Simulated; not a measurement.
**TiNi**

```
Ti Ni
1.0
     3.01500    0.00000    0.00000
     0.00000    3.01500    0.00000
     0.00000    0.00000    3.01500
Ti Ni
1 1
Direct
  0.50000 0.50000 0.50000
  0.00000 0.00000 0.00000
```

Atoms are numbered in the order listed.

The cell is COD entry 1100132, as deposited and not checked against the literature; nothing was relaxed.

Levels of theory: DFT, PBE, all-electron LAPW, scalar-relativistic; DFT, PBE, PAW with the program's default frozen-core files, scalar-relativistic.

For LAPW: a Γ-centred 12×12×12 k mesh, Fermi–Dirac smearing of 0.05 eV, basis error target 1 meV/atom, spin-polarised from start moments Ni2 1.5 μB (the moments died away, and the run ended non-magnetic). PAW takes a cutoff of 420 eV at this cell. The runs share mesh, smearing and spin set-up. Values come from LAPW unless marked.

* Density of states at the Fermi level (0.2 eV bin): 2.89 states/eV per cell
* Pressure at this cell: -0.71 GPa
* Band gap: none: bands cross the Fermi level, a metal
* Volume per atom: 13.70 Å³

Q: Predict this quantity. Löwdin charges (with 0.35 e of the cell spilling out of the atomic basis, so their sizes and signs hang on that basis).

A: Ti1 0.10, Ni2 0.25 e.

Q: Bader charges (from the PAW run): what does the calculation give?

A: Ti1 +1.20, Ni2 -1.20 e.

Timing: of two timed runs behind this (inputs of 2 atoms), the shorter needed 32 s of wall time and the longer 43 s, on one thread (processor not recorded). The program was a development build.
